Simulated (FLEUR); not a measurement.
## YHg in FLEUR: convergence with k mesh

The system is YHg.

```
Hg Y
1.0
     3.68000    0.00000    0.00000
     0.00000    3.68000    0.00000
     0.00000    0.00000    3.68000
Hg Y
1 1
Direct
  0.00000 0.00000 0.00000
  0.50000 0.50000 0.50000
```

- Program: FLEUR MaX-R8.1 (later development tree)
- Task: convergence study
- Functional: PBEsol
- Potentials or basis: all-electron
- Basis: FLAPW
- Kmax: 3.8 1/bohr
- k mesh: 2 × 2 × 2
- Occupations: fermi-dirac, width 0.05 eV
- Spin: no spin polarisation

These are the settings of the first run; the series varies k mesh, with any setting tied to it.

Hardware: 1 thread of Arm Neoverse V1, on a shared host.

```
      k mesh  energy less the tightest run, at zero smearing (meV/atom)  SCF cycles  CPU time (s)  peak memory (GiB)
   2 × 2 × 2                                                    -143.04          18            20               0.07
   3 × 3 × 3                                                      23.00          16            18               0.07
   4 × 4 × 4                                                      42.74          18            30               0.07
   5 × 5 × 5                                                      28.27          18            30               0.07
   6 × 6 × 6                                                      -5.73          16            42               0.07
   7 × 7 × 7                                                      -9.55          16            42               0.07
   9 × 9 × 9                                                      -3.64          16            64               0.07
10 × 10 × 10                                                       0.00          18           100               0.07
```

Not settled before the last step: the energy (to 1 meV/atom). Meshes of other sizes hit other points, so gaps and Fermi surfaces needn't settle smoothly. The tightest run that finished is the yardstick and may itself not be fully converged.

The run has no spin-orbit coupling, so splittings on Hg are missing.
